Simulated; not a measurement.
**AlN: a point defect seen from the nuclei (Sb on an Al site)**

Aim: the field gradients at and around a point defect: Sb on an Al site in AlN, cell charge 0. The cell is a supercell built from a structure deposited in the COD (the entry's cell lengths or inner coordinates differ somewhat from later room-temperature determinations). Planned: a single point, then a relaxation, then r2SCAN.

The COD entry's cell or inner coordinates are ideal or old and differ from later refinements, so a difference from it is no clean test against experiment.

Program: an electronic-structure code. Level of theory: DFT, PBE, plane-wave PAW, default files, scalar-relativistic, as far as a step names no other. These are calculated values, not measurements.

## (1) The starting structure

Symmetry: P3m1, No. 156, trigonal system. Conventional cell: a = 6.226 Å, b = 6.226 Å, c = 9.962 Å, α = 90.00°, β = 90.00°, γ = 120.00°. Sb (site symmetry 3m) has 4 N at 1.89 Å as nearest neighbours. Al (site symmetry 3m) has 4 N at 1.89 Å as nearest neighbours. Around Al (site symmetry m) lie 4 N at 1.89 Å. Only part of the 16 independent sites is listed.

Structure file:

```
Sb Al N
1.0
     6.22600    0.00000    0.00000
    -3.11300    5.39187    0.00000
     0.00000    0.00000    9.96200
Sb Al N
1 15 16
Direct
  0.16667 0.33333 0.00000
  0.16667 0.33333 0.50000
  0.16667 0.83333 0.00000
  0.16667 0.83333 0.50000
  0.66667 0.33333 0.00000
  0.66667 0.33333 0.50000
  0.66667 0.83333 0.00000
  0.66667 0.83333 0.50000
  0.33333 0.16667 0.25000
  0.33333 0.16667 0.75000
  0.33333 0.66667 0.25000
  0.33333 0.66667 0.75000
  0.83333 0.16667 0.25000
  0.83333 0.16667 0.75000
  0.83333 0.66667 0.25000
  0.83333 0.66667 0.75000
  0.16667 0.33333 0.19000
  0.16667 0.33333 0.69000
  0.16667 0.83333 0.19000
  0.16667 0.83333 0.69000
  0.66667 0.33333 0.19000
  0.66667 0.33333 0.69000
  0.66667 0.83333 0.19000
  0.66667 0.83333 0.69000
  0.33333 0.16667 0.44000
  0.33333 0.16667 0.94000
  0.33333 0.66667 0.44000
  0.33333 0.66667 0.94000
  0.83333 0.16667 0.44000
  0.83333 0.16667 0.94000
  0.83333 0.66667 0.44000
  0.83333 0.66667 0.94000
```

Atom 1 of the input is the impurity.

## (2) First run, atoms as given

Input file input.yaml:

```yaml
crystal:
  lattice:
    - [6.226, 0.0, 0.0]
    - [-3.113, 5.391874164, 0.0]
    - [0.0, 0.0, 9.962]
  atoms:
    - { symbol: Sb, position: [0.1666666666, 0.3333333334, 0.0] }
    - { symbol: Al, position: [0.1666666666, 0.3333333334, 0.5] }
    - { symbol: Al, position: [0.1666666666, 0.8333333334, 0.0] }
    - { symbol: Al, position: [0.1666666666, 0.8333333334, 0.5] }
    - { symbol: Al, position: [0.6666666666, 0.3333333334, 0.0] }
    - { symbol: Al, position: [0.6666666666, 0.3333333334, 0.5] }
    - { symbol: Al, position: [0.6666666666, 0.8333333334, 0.0] }
    - { symbol: Al, position: [0.6666666666, 0.8333333334, 0.5] }
    - { symbol: Al, position: [0.3333333334, 0.1666666666, 0.25] }
    - { symbol: Al, position: [0.3333333334, 0.1666666666, 0.75] }
    - { symbol: Al, position: [0.3333333334, 0.6666666666, 0.25] }
    - { symbol: Al, position: [0.3333333334, 0.6666666666, 0.75] }
    - { symbol: Al, position: [0.8333333334, 0.1666666666, 0.25] }
    - { symbol: Al, position: [0.8333333334, 0.1666666666, 0.75] }
    - { symbol: Al, position: [0.8333333334, 0.6666666666, 0.25] }
    - { symbol: Al, position: [0.8333333334, 0.6666666666, 0.75] }
    - { symbol: "N", position: [0.1666666666, 0.3333333334, 0.19] }
    - { symbol: "N", position: [0.1666666666, 0.3333333334, 0.69] }
    - { symbol: "N", position: [0.1666666666, 0.8333333334, 0.19] }
    - { symbol: "N", position: [0.1666666666, 0.8333333334, 0.69] }
    - { symbol: "N", position: [0.6666666666, 0.3333333334, 0.19] }
    - { symbol: "N", position: [0.6666666666, 0.3333333334, 0.69] }
    - { symbol: "N", position: [0.6666666666, 0.8333333334, 0.19] }
    - { symbol: "N", position: [0.6666666666, 0.8333333334, 0.69] }
    - { symbol: "N", position: [0.3333333334, 0.1666666666, 0.44] }
    - { symbol: "N", position: [0.3333333334, 0.1666666666, 0.94] }
    - { symbol: "N", position: [0.3333333334, 0.6666666666, 0.44] }
    - { symbol: "N", position: [0.3333333334, 0.6666666666, 0.94] }
    - { symbol: "N", position: [0.8333333334, 0.1666666666, 0.44] }
    - { symbol: "N", position: [0.8333333334, 0.1666666666, 0.94] }
    - { symbol: "N", position: [0.8333333334, 0.6666666666, 0.44] }
    - { symbol: "N", position: [0.8333333334, 0.6666666666, 0.94] }
kpoints:
  mp_grid: { grid: [4, 4, 2] }
scf:
  occupations: { method: fermi_dirac, width: 0.01 }
hamiltonian:
  xc: pbe
  pseudopotentials: { kind: paw }
output:
  forces: true
  stress: true
  populations: true
  efg:
    quadrupole_moments_barn: { Sb: -0.543, Al: 0.1466, "N": 0.02044 }
    contact_densities: true
```

Launch:

```sh
$ dft run input.yaml --threads 1 --pin off --max-ram 3072MiB --backend cpu --events-out ev --progress --plain --runs-dir out
```

The program printed:

```text
Warning: RAYON_NUM_THREADS=1 ignored (pool sized by the plan → 1); use --threads N
Sb: output.efg is read without spin–orbit coupling, which moves field gradients at and beside such atoms by some per cent and up to a factor of two; PAW files take it under magnetization.noncollinear and magnetization.spin_orbit
Engine: dft, x86_64-unknown-linux-gnu
Pseudopotentials: kind: paw
Pseudopotential: Sb, paw, valence charge 15, recommended cutoff 420 eV (normal), Sb.paw
Pseudopotential: Al, paw, valence charge 3, recommended cutoff 420 eV (normal), Al.paw
Pseudopotential: N, paw, valence charge 5, recommended cutoff 420 eV (normal), N.paw
Functional definition: PBE
  parameter kappa = 0.804
  parameter beta = 0.06672455060314922
  exchange = pbe_x(kappa = kappa, mu = beta*pi^2/3)
  correlation = pbe_c(beta = beta)
Crystal: 32 atoms, lattice volume = 334.422 Å³
Basis set: ecut = 420 eV, 6537 PW (Γ), exchange–correlation on 90×90×144 points (8 copies of the dense FFT grid, shifted against one another)
Bands: 102, of which v1, the nominal top of the filled ones, is band 70 counted from 1 (69 counted from 0)
Symmetry: 6 space group operations
Space group: P3m1 (ITA 156), of the structure as read, at distance tolerance 6.9e-5 Å
k-points: 8 of 32 (time reversal used)
Non-local potential: Sb, projectors of the file, l = 0: 2, l = 1: 2, l = 2: 2, l = 3: 2
Non-local potential: Al, projectors of the file, l = 0: 2, l = 1: 2, l = 2: 1
Non-local potential: N, projectors of the file, l = 0: 2, l = 1: 2, l = 2: 1
PAW form: soft (Blöchl's): semilocal exchange-correlation on the pseudo side does not see the compensation charge
PAW one-centre angular grid: Sb, 590 points (default); XC on 64 Gauss nodes
PAW one-centre angular grid: Al, 110 points (default); XC on 64 Gauss nodes
PAW one-centre angular grid: N, 110 points (default); XC on 64 Gauss nodes
Initial density: superposition of atomic densities (neutral atoms: chi_scale 0, normalization atom), corrected by the library's trained network
Initial wavefunctions: pseudopotential atomic-orbital guess
Functional: x = pbe(κ = 0.804, μ = 0.2195149727645171), c = pbe(β = 0.06672455060314922)
SCF iter   1: F=—  HF=-20724.277496 eV  |F-HF|=—  |Δ(HF+E_count)|=         —  Δρ=1.23e-2  dr2=1.35e0  ethr=1.77e-3  ⟨swp⟩=6.1  Hψ=3669  notcnv=0  defer=119
preconditioner: auto → Kerker (q_TF=auto, 2.360 Å⁻¹)  [metal: Δε(μ)=0.022 eV  Ē_g=13.079 eV  σ=0.010 eV  W_gap=0.43  n_scr=72 (ndim 8)  ℏωp=23.2 eV  f_vac=0.000  D(μ)=13.84/eV (n_scr^D=110)]
SCF iter   2: F=—  HF=-20724.129191 eV  |F-HF|=—  |Δ(HF+E_count)|=   1.48e-1  Δρ=5.67e-3  dr2=6.14e-1  ethr=9.65e-4  ⟨swp⟩=1.8  Hψ=966  notcnv=0  defer=160
SCF iter   3: F=—  HF=-20724.037323 eV  |F-HF|=—  |Δ(HF+E_count)|=   9.19e-2  Δρ=2.87e-3  dr2=2.70e-1  ethr=4.39e-4  ⟨swp⟩=2.0  Hψ=678  notcnv=0  defer=187
SCF iter   4: F=—  HF=-20723.989939 eV  |F-HF|=—  |Δ(HF+E_count)|=   4.74e-2  Δρ=2.03e-3  dr2=3.38e-2  ethr=1.93e-4  ⟨swp⟩=2.5  Hψ=1010  notcnv=0  defer=189
SCF iter   5: F=—  HF=-20723.984967 eV  |F-HF|=—  |Δ(HF+E_count)|=   4.97e-3  Δρ=9.86e-4  dr2=1.30e-2  ethr=2.42e-5  ⟨swp⟩=2.5  Hψ=1083  notcnv=0  defer=183
SCF iter   6: F=—  HF=-20723.982769 eV  |F-HF|=—  |Δ(HF+E_count)|=   2.20e-3  Δρ=3.99e-4  dr2=2.82e-3  ethr=9.30e-6  ⟨swp⟩=3.0  Hψ=1128  notcnv=0  defer=183
SCF iter   7: F=—  HF=-20723.982165 eV  |F-HF|=—  |Δ(HF+E_count)|=   6.04e-4  Δρ=2.01e-4  dr2=3.14e-4  ethr=2.01e-6  ⟨swp⟩=2.2  Hψ=994  notcnv=0  defer=183
SCF iter   8: F=—  HF=-20723.982100 eV  |F-HF|=—  |Δ(HF+E_count)|=   6.52e-5  Δρ=1.02e-4  dr2=6.72e-5  ethr=2.24e-7  ⟨swp⟩=2.0  Hψ=1199  notcnv=0  defer=183
SCF iter   9: F=—  HF=-20723.980095 eV  |F-HF|=—  |Δ(HF+E_count)|=   2.01e-3  Δρ=4.62e-5  dr2=1.41e-5  ethr=4.80e-8  ⟨swp⟩=2.1  Hψ=1246  notcnv=0  defer=183
SCF iter  10: F=—  HF=-20723.980092 eV  |F-HF|=—  |Δ(HF+E_count)|=   2.54e-6  Δρ=1.46e-5  dr2=1.62e-6  ethr=1.01e-8  ⟨swp⟩=2.2  Hψ=1065  notcnv=0  defer=183
SCF iter  11: F=—  HF=-20723.980092 eV  |F-HF|=—  |Δ(HF+E_count)|=   3.00e-7  Δρ=5.40e-6  dr2=3.78e-7  ethr=1.16e-9  ⟨swp⟩=2.0  Hψ=1197  notcnv=0  defer=183
SCF iter  12: F=-20723.980092 eV  HF=-20723.980092 eV  |F-HF|=8.11e-8  |Δ(HF+E_count)|=   7.20e-8  Δρ=2.41e-6  dr2=8.79e-8  ethr=7.14e-11  ⟨swp⟩=15.8  Hψ=4745  notcnv=0
SCF 1 converged in 12 iterations: F = -20723.980092 eV  dr2 = 8.79e-8
SCF converged after 12 iterations
Free energy (F): -20723.980092 eV
Harris-Foulkes:  -20723.980092 eV  (|F-HF|=8.11e-8)
Internal energy: -20723.976843 eV  (E = F + TS)
E sigma→0 (E₀):  -20723.978468 eV
Entropy (-TS):   -0.003249 eV (-0.102 meV/atom)
Fermi energy:    12.660106 eV
--- Per-component energies (eV) ---
  E_band       = 125.392429
  E_kinetic    = 2756.395030
  E_local      = -5889.843099  (includes V_loc(G=0)·N_el)
  E_nonlocal   = 1251.621849
  E_hartree    = 2341.769793
  E_xc         = -1733.805397
  E_vxc        = -1802.628427  (∫ρ·V_xc dr)
  E_paw        = -13637.157578  (= ΣΔE_a)
  E_vpaw       = -873.692888  (= ΣTr[D̂ρ^β])
  E_aug_tail   = 0.001546  (compensation charges beyond the density's cutoff)
  E_ewald      = -5812.958987
  E_smearing   = -0.003249  (= −TS)
  E_closure    = -0.000000  (closes the sum)
  Σ components = -20723.980092   (vs F -20723.980092, Δ=0.00e0)
--- Forces (eV/Å), atoms counted from 1 ---
  atom   1  Sb     0.00000000     0.00000000     0.16190181
  atom   2  Al    -0.00000000    -0.00000000    -0.29484482
  atom   3  Al    -0.22798771    -0.13162877     0.04760446
  atom   4  Al    -0.05822956    -0.03361885    -0.07762722
  atom   5  Al     0.00000000     0.26325753     0.04760446
  atom   6  Al    -0.00000000     0.06723771    -0.07762722
  atom   7  Al     0.22798771    -0.13162877     0.04760446
  atom   8  Al     0.05822956    -0.03361885    -0.07762722
  atom   9  Al     0.49562507    -0.28614927     0.61291059
  atom  10  Al     0.70144722    -0.40498074    -0.75198088
  atom  11  Al     0.00000000     0.57229853     0.61291059
  atom  12  Al     0.00000000     0.80996149    -0.75198088
  atom  13  Al    -0.49562507    -0.28614927     0.61291059
  atom  14  Al    -0.70144722    -0.40498074    -0.75198088
  atom  15  Al     0.00000000     0.00000000     0.06081462
  atom  16  Al     0.00000000     0.00000000    -0.39605935
  atom  17  N      0.00000000     0.00000000     5.11119394
  atom  18  N     -0.00000000    -0.00000000     0.45138198
  atom  19  N      0.09459238     0.05461293    -0.04358303
  atom  20  N     -0.17389065    -0.10039581     0.07805137
  atom  21  N     -0.00000000    -0.10922587    -0.04358303
  atom  22  N      0.00000000     0.20079163     0.07805137
  atom  23  N     -0.09459238     0.05461293    -0.04358303
  atom  24  N      0.17389065    -0.10039581     0.07805137
  atom  25  N     -0.00293875     0.00169669     0.07661341
  atom  26  N      4.08370479    -2.35772806    -1.59195737
  atom  27  N      0.00000000    -0.00339338     0.07661341
  atom  28  N      0.00000000     4.71545612    -1.59195737
  atom  29  N      0.00293875     0.00169669     0.07661341
  atom  30  N     -4.08370479    -2.35772806    -1.59195737
  atom  31  N      0.00000000     0.00000000    -0.08490501
  atom  32  N      0.00000000     0.00000000    -0.05998380
  max |Σ_I F_I| component: 4.07e-4 eV/Å
--- Stress (GPa, compression-positive) ---
       13.471293       0.000000       0.000000
        0.000000      13.471293       0.000000
        0.000000       0.000000      16.290833
  P = ⅓ Tr σ = 14.4111 GPa (144.111 kbar)
--- PAW observables at the nuclei: V_zz in 10²¹ V/m², potentials from the cell's mean, atoms counted from 1 ---
  atom   1  Sb V_zz =    +4.814739   η = 0.0000   by run symmetry: allowed   C_q = -63.2160 MHz
            electrostatic potential = -8409.109370 V   contact ρ = 1350058.994386 e/Å³
  atom   2  Al V_zz =    +0.383585   η = 0.0000   by run symmetry: allowed   C_q = +1.3597 MHz
            electrostatic potential = -1232.258332 V   contact ρ = 10081.567880 e/Å³
  atom   3  Al V_zz =    -0.273068   η = 0.8479   by run symmetry: allowed   C_q = -0.9680 MHz
            electrostatic potential = -1231.975701 V   contact ρ = 10081.503753 e/Å³
  atom   4  Al V_zz =    +0.280201   η = 0.2456   by run symmetry: allowed   C_q = +0.9932 MHz
            electrostatic potential = -1232.328124 V   contact ρ = 10081.600163 e/Å³
  atom   5  Al V_zz =    -0.273068   η = 0.8479   by run symmetry: allowed   C_q = -0.9680 MHz
            electrostatic potential = -1231.975701 V   contact ρ = 10081.503752 e/Å³
  atom   6  Al V_zz =    +0.280201   η = 0.2456   by run symmetry: allowed   C_q = +0.9932 MHz
            electrostatic potential = -1232.328124 V   contact ρ = 10081.600163 e/Å³
  atom   7  Al V_zz =    -0.273068   η = 0.8479   by run symmetry: allowed   C_q = -0.9680 MHz
            electrostatic potential = -1231.975701 V   contact ρ = 10081.503753 e/Å³
  atom   8  Al V_zz =    +0.280201   η = 0.2456   by run symmetry: allowed   C_q = +0.9932 MHz
            electrostatic potential = -1232.328124 V   contact ρ = 10081.600163 e/Å³
  atom   9  Al V_zz =    +0.364374   η = 0.4295   by run symmetry: allowed   C_q = +1.2916 MHz
            electrostatic potential = -1232.032871 V   contact ρ = 10081.673035 e/Å³
  atom  10  Al V_zz =    +0.791873   η = 0.0510   by run symmetry: allowed   C_q = +2.8070 MHz
            electrostatic potential = -1232.122932 V   contact ρ = 10081.524542 e/Å³
  atom  11  Al V_zz =    +0.364374   η = 0.4295   by run symmetry: allowed   C_q = +1.2916 MHz
            electrostatic potential = -1232.032871 V   contact ρ = 10081.673034 e/Å³
  atom  12  Al V_zz =    +0.791873   η = 0.0510   by run symmetry: allowed   C_q = +2.8070 MHz
            electrostatic potential = -1232.122932 V   contact ρ = 10081.524543 e/Å³
  atom  13  Al V_zz =    +0.364374   η = 0.4295   by run symmetry: allowed   C_q = +1.2916 MHz
            electrostatic potential = -1232.032871 V   contact ρ = 10081.673035 e/Å³
  atom  14  Al V_zz =    +0.791873   η = 0.0510   by run symmetry: allowed   C_q = +2.8070 MHz
            electrostatic potential = -1232.122932 V   contact ρ = 10081.524542 e/Å³
  atom  15  Al V_zz =    +0.101671   η = 0.0000   by run symmetry: allowed   C_q = +0.3604 MHz
            electrostatic potential = -1232.181938 V   contact ρ = 10081.574408 e/Å³
  atom  16  Al V_zz =    +0.360611   η = 0.0000   by run symmetry: allowed   C_q = +1.2783 MHz
            electrostatic potential = -1232.298052 V   contact ρ = 10081.564584 e/Å³
  atom  17  N  V_zz =    +1.758177   η = 0.0000   by run symmetry: allowed   C_q = +0.8690 MHz
            electrostatic potential = -517.360490 V   contact ρ = 1415.173104 e/Å³
  atom  18  N  V_zz =    +0.224397   η = 0.0000   by run symmetry: allowed   C_q = +0.1109 MHz
            electrostatic potential = -517.466819 V   contact ρ = 1412.883342 e/Å³
  atom  19  N  V_zz =    +0.300005   η = 0.4758   by run symmetry: allowed   C_q = +0.1483 MHz
            electrostatic potential = -517.475505 V   contact ρ = 1412.915329 e/Å³
  atom  20  N  V_zz =    -0.245920   η = 0.6954   by run symmetry: allowed   C_q = -0.1215 MHz
            electrostatic potential = -517.702395 V   contact ρ = 1412.918121 e/Å³
  atom  21  N  V_zz =    +0.300005   η = 0.4758   by run symmetry: allowed   C_q = +0.1483 MHz
            electrostatic potential = -517.475505 V   contact ρ = 1412.915329 e/Å³
  atom  22  N  V_zz =    -0.245920   η = 0.6954   by run symmetry: allowed   C_q = -0.1215 MHz
            electrostatic potential = -517.702395 V   contact ρ = 1412.918121 e/Å³
  atom  23  N  V_zz =    +0.300005   η = 0.4758   by run symmetry: allowed   C_q = +0.1483 MHz
            electrostatic potential = -517.475505 V   contact ρ = 1412.915329 e/Å³
  atom  24  N  V_zz =    -0.245920   η = 0.6954   by run symmetry: allowed   C_q = -0.1215 MHz
            electrostatic potential = -517.702395 V   contact ρ = 1412.918121 e/Å³
  atom  25  N  V_zz =    +0.118185   η = 0.5725   by run symmetry: allowed   C_q = +0.0584 MHz
            electrostatic potential = -517.665307 V   contact ρ = 1412.876255 e/Å³
  atom  26  N  V_zz =    +2.149932   η = 0.0568   by run symmetry: allowed   C_q = +1.0626 MHz
            electrostatic potential = -517.512687 V   contact ρ = 1415.956053 e/Å³
  atom  27  N  V_zz =    +0.118185   η = 0.5725   by run symmetry: allowed   C_q = +0.0584 MHz
            electrostatic potential = -517.665307 V   contact ρ = 1412.876255 e/Å³
  atom  28  N  V_zz =    +2.149932   η = 0.0568   by run symmetry: allowed   C_q = +1.0626 MHz
            electrostatic potential = -517.512687 V   contact ρ = 1415.956053 e/Å³
  atom  29  N  V_zz =    +0.118185   η = 0.5725   by run symmetry: allowed   C_q = +0.0584 MHz
            electrostatic potential = -517.665307 V   contact ρ = 1412.876255 e/Å³
  atom  30  N  V_zz =    +2.149932   η = 0.0568   by run symmetry: allowed   C_q = +1.0626 MHz
            electrostatic potential = -517.512687 V   contact ρ = 1415.956053 e/Å³
  atom  31  N  V_zz =    -0.079404   η = 0.0000   by run symmetry: allowed   C_q = -0.0392 MHz
            electrostatic potential = -517.724684 V   contact ρ = 1412.778469 e/Å³
  atom  32  N  V_zz =    -0.342854   η = 0.0000   by run symmetry: allowed   C_q = -0.1695 MHz
            electrostatic potential = -517.485930 V   contact ρ = 1412.939827 e/Å³
--- Band table (eV; the first three rows and the last of 8) ---
  k-point 0: bands = ["-19.9577", "-19.9290", "-19.9290", "-19.7574", "-19.7574", "-8.5048", "-6.8260", "-6.6979", "-6.0294", "-6.0294", "-5.8925", "-5.4800", "-5.1966", "-5.1748", "-5.1748", "-4.9911", "-4.9402", "-4.9402", "-4.6831", "-4.6541", "-4.6541", "-0.2380", "1.4430", "1.6340", "1.6340", "2.0777", "2.0777", "2.2822", "2.4236", "2.4236", "2.4319", "3.5067", "3.5280", "3.5280", "3.6782", "4.2734", "4.2734", "4.3445", "4.4357", "5.0770", "5.0770", "5.3423", "5.6875", "5.7552", "5.7552", "6.1003", "6.1003", "6.1664", "6.2030", "6.2438", "6.2438", "6.3790", "6.3790", "6.4083", "6.4733", "6.4742", "6.4742", "6.7023", "6.7023", "7.0126", "7.0126", "7.1155", "7.1893", "7.1893", "7.3217", "7.3217", "7.6572", "7.6572", "7.7083", "11.1269", "12.2670", "12.5958", "12.5958", "12.7682", "12.9170", "12.9170", "13.3285", "13.4797", "13.4797", "13.5762", "13.5762", "13.6119", "13.7109", "14.0824", "14.4657", "15.1948", "15.7798", "15.7798", "16.3916", "16.7859", "16.9595", "16.9595", "17.0244", "17.0244", "17.5829", "17.8595", "17.8595", "17.8812", "17.9526", "18.0939", "18.0939", "18.3291"]
[... 3 lines left out ...]
--- Löwdin populations: 32 sites ---
  site symbol       q [e]
     0     Sb     13.1753
     1     Al      1.9206
     2     Al      1.9785
     3     Al      1.9112
     4     Al      1.9785
     5     Al      1.9112
     6     Al      1.9785
     7     Al      1.9112
     8     Al      1.9306
     9     Al      1.9382
    10     Al      1.9306
    11     Al      1.9382
    12     Al      1.9306
    13     Al      1.9382
    14     Al      1.9128
    15     Al      1.9191
    16      N      6.0574
    17      N      6.0308
    18      N      6.0288
    19      N      6.0320
    20      N      6.0288
    21      N      6.0320
    22      N      6.0288
    23      N      6.0320
    24      N      6.0314
    25      N      6.0638
    26      N      6.0314
    27      N      6.0638
    28      N      6.0314
    29      N      6.0638
    30      N      6.0330
    31      N      6.0309
  spilling = 0.008402 (of n_electrons = 140.000000)
```

Wall time 21 s (1 thread of Intel Xeon 6975P-C (Granite Rapids), shared host); peak memory 0.73 GiB.

At the end: no gap over 0.1 eV on the mesh, largest force 5.111 eV/Å, pressure 14.4 GPa.

Like atoms gathered into sites: 11 of 16, those nearest the defect, the farthest of each element and the two largest gradients.

| site | atoms | distance from the defect (Å) | V_zz (10²¹ V/m²) | η | C_Q (MHz) |
| --- | --- | --- | --- | --- | --- |
| Sb | 1 | 0.00 | 4.81 | 0.00 | -63.2 (¹²¹Sb) |
| N17 | 17 | 1.89 | 1.76 | 0.00 | 0.869 (¹⁴N) |
| N26 | 26, 28, 30 | 1.89 | 2.15 | 0.06 | 1.06 (¹⁴N) |
| Al9 | 9, 11, 13 | 3.07 | 0.36 | 0.43 | 1.29 (²⁷Al) |
| Al10 | 10, 12, 14 | 3.07 | 0.79 | 0.05 | 2.81 (²⁷Al) |
| N18 | 18 | 3.09 | 0.22 | 0.00 | 0.111 (¹⁴N) |
| Al3 | 3, 5, 7 | 3.11 | -0.27 | 0.85 | -0.968 (²⁷Al) |
| N19 | 19, 21, 23 | 3.64 | 0.30 | 0.48 | 0.148 (¹⁴N) |
| N32 | 32 | 3.64 | -0.34 | 0.00 | -0.169 (¹⁴N) |
| N31 | 31 | 5.67 | -0.079 | 0.00 | -0.039 (¹⁴N) |
| Al4 | 4, 6, 8 | 5.87 | 0.28 | 0.25 | 0.993 (²⁷Al) |

C_Q = eQV_zz/h, which is 24.18 MHz for Q = 1 b and V_zz = 10²¹ V/m²; η = (V_xx − V_yy)/V_zz. Q values from Pyykkö, Mol. Phys. 116, 1328 (2018).

Direction of the V_zz axis (Cartesian unit vector):

| site | atom | x | y | z |
| --- | --- | --- | --- | --- |
| Sb | 1 | 0.00 | 0.00 | 1.00 |
| Al2 | 2 | 0.00 | 0.00 | 1.00 |
| Al3 | 3 | 0.84 | 0.49 | 0.22 |
| Al4 | 4 | 0.06 | 0.04 | 1.00 |
| Al9 | 9 | 0.66 | -0.38 | 0.65 |
| Al10 | 10 | -0.06 | 0.04 | 1.00 |
| Al15 | 15 | 0.00 | 0.00 | 1.00 |
| Al16 | 16 | 0.00 | 0.00 | 1.00 |
| N17 | 17 | 0.00 | 0.00 | 1.00 |
| N18 | 18 | 0.00 | 0.00 | 1.00 |

[end of part 1 of 3]
